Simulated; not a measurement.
**AlCu3: the effect of functional**

Crystal: AlCu3.

```
CELL_PARAMETERS angstrom
3.63738 0.00000 0.00000
0.00000 3.63738 0.00000
0.00000 0.00000 3.63738
ATOMIC_POSITIONS crystal
Cu 0.00000 0.50000 0.50000
Cu 0.50000 0.00000 0.50000
Cu 0.50000 0.50000 0.00000
Al 0.00000 0.00000 0.00000
```

The cell comes from a database or a generator and needn't be the stable form of this composition.

Alike in all runs:

| Quantity | Value |
| --- | --- |
| Program | unnamed code |
| Task | band structure |
| Potentials or basis | all-electron LAPW, scalar-relativistic |
| Cutoff | 269 eV (chosen from the basis error) |
| Basis error allowed | 0.002 eV/atom |
| k mesh | 7 × 7 × 7 |
| Occupations | fermi-dirac, width 0.05 eV |
| Spin | no spin polarisation |

| functional | pressure (GPa) |
| --- | --- |
| PBEsol | -0.8 |
| LDA | -6.2 |
| r2SCAN | ? |

Q: What does the run with functional r2SCAN give?

A: Pressure 0.4 GPa.

Time and hardware: 3 timed runs behind this (inputs of 4 atoms) needed 16 to 22 s of wall time each, on 2 threads of Intel Xeon Platinum 8259CL (Skylake/Cascade Lake). The hosts were shared with other jobs. The program was a development build.
